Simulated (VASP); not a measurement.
# TaS₂: relaxation with set parts of the cell free, by free to move

TaS₂, P1 (no. 1), 3 atoms in the cell. PBEsol, constrained relaxation; PAW potentials Ta_pv, S (PBE set).

| Free to move | Volume (Å³/atom) | Pressure in a fresh run at the final cell (GPa) | Pressure printed at the end of the relaxation (GPa) | Ionic steps, all stages | Electronic steps, all stages | Time (s) |
|---|---|---|---|---|---|---|
| atoms | 19.292 | -2.15 | -2.15 | 10 | 80 | 43 |
| atoms, shape and volume | 18.676 | -0.02 | -0.02 | 24 | 165 | 86 |
| atoms and shape at fixed volume | 19.292 | -0.75 | -0.75 | 14 | 100 | 55 |
| atoms and volume | 18.443 | -0.01 | -0.01 | 19 | 134 | 71 |
| atoms and the z components of the lattice | 19.263 | -2.12 | -2.12 | 26 | 164 | 86 |
| atoms and the x and y components of the lattice | 18.635 | 0.03 | 0.03 | 12 | 92 | 51 |
| atoms and the y and z components of the lattice | 18.896 | -0.78 | -0.78 | 21 | 151 | 83 |

Limits: the start was distorted on purpose (random strain, atoms moved at random), so the space group given is the start's and not the crystal's; the crystal is layered and the functional holds no dispersion, so the layer spacing and the volume aren't physical.

## Input of the first row

INCAR.step1:
```
ALGO = Normal
EDIFF = 1E-6
EDIFFG = -0.01
ENCUT = 350
GGA = PS
IBRION = 2
ISIF = 2
ISMEAR = 1
ISYM = 0
KPAR = 4
LASPH = True
LCHARG = False
LREAL = False
LWAVE = False
NELM = 100
NSW = 60
POTIM = 0.5
PREC = Accurate
SIGMA = 0.1
```

INCAR.step3, as INCAR.step1 but for:
```
- EDIFFG = -0.01
- IBRION = 2
- NSW = 60
- POTIM = 0.5
+ NSW = 0
```

KPOINTS:
```
k-points
0
Gamma
  8 8 4
```

POSCAR.step1:
```
TaS2
1.0
    3.3615770000     -0.0080660000     -0.0034590000
   -1.6877740000      2.9314840000      0.0166340000
   -0.0060510000      0.0301060000      5.8813640000
Ta S
1 2
Direct
    0.0120490000      0.0008320000     -0.0003940000
    0.6566510000      0.3354980000      0.7505200000
    0.3313000000      0.6636700000      0.2498750000
```

POSCAR.step3:
```
TaS2
1.0
    3.3615770000     -0.0080660000     -0.0034590000
   -1.6877740000      2.9314840000      0.0166340000
   -0.0060510000      0.0301060000      5.8813640000
Ta S
1 2
Direct
    0.9998576658      0.0000240104      0.0000136831
    0.6694962291      0.3392563522      0.7416991275
    0.3306461050      0.6607196374      0.2582881894
```

Commands (each step's output is kept before the next begins):
```
cat potpaw_PBE.64/Ta_pv/POTCAR potpaw_PBE.64/S/POTCAR > POTCAR
cp INCAR.step1 INCAR
cp POSCAR.step1 POSCAR
mpirun -np 4 vasp_std > vasp.out
cp CONTCAR POSCAR
mpirun -np 4 vasp_std > vasp.out
cp CONTCAR POSCAR
cp INCAR.step3 INCAR
cp POSCAR.step3 POSCAR
mpirun -np 4 vasp_std > vasp.out
```

Changes of the last row against the first:
```
(steps 1 and 2)
- ISIF = 2
+ ISIF = 3
+ LATTICE_CONSTRAINTS = .FALSE. .TRUE. .TRUE.
```

VASP 6.6.1 took 43 s on 4 cores (Intel Xeon 6975P-C (Granite Rapids)), a shared host.
